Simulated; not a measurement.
Crystal: ZrC.

```xyz
2
Lattice="0.0000 2.3650 2.3650 2.3650 0.0000 2.3650 2.3650 2.3650 0.0000" Properties=species:S:1:pos:R:3 pbc="T T T"
Zr    2.3650    2.3650    2.3650
C     0.0000    0.0000    0.0000
```

Base run:

* Program: an electronic-structure code
* Functional: PBEsol
* Potentials or basis: all-electron LAPW, scalar-relativistic
* Cutoff: 254 eV
* Density cutoff: 1015 eV
* Basis error allowed: 0.001 eV/atom
* k mesh: 10 × 10 × 10
* Occupations: fermi-dirac, width 0.05 eV
* Spin: no spin polarisation

Its results: pressure -8.4 GPa.

Task: After a change of settings the same cell gave: pressure -2.6 GPa. Which change was it?
A. functional from PBEsol to r2SCAN
B. occupations from fermi-dirac, width 0.05 eV to gaussian, width 0.1 eV
C. functional from PBEsol to RPBE

Result: A.

Not every run made on this cell is shown here.

Timing: 7 timed runs behind this (inputs of 2 atoms) took 2.2 to 11 s of wall time each (median 8 s), on one thread of various AMD EPYC and Arm Neoverse processors. The hosts were shared, and the program was a development build.
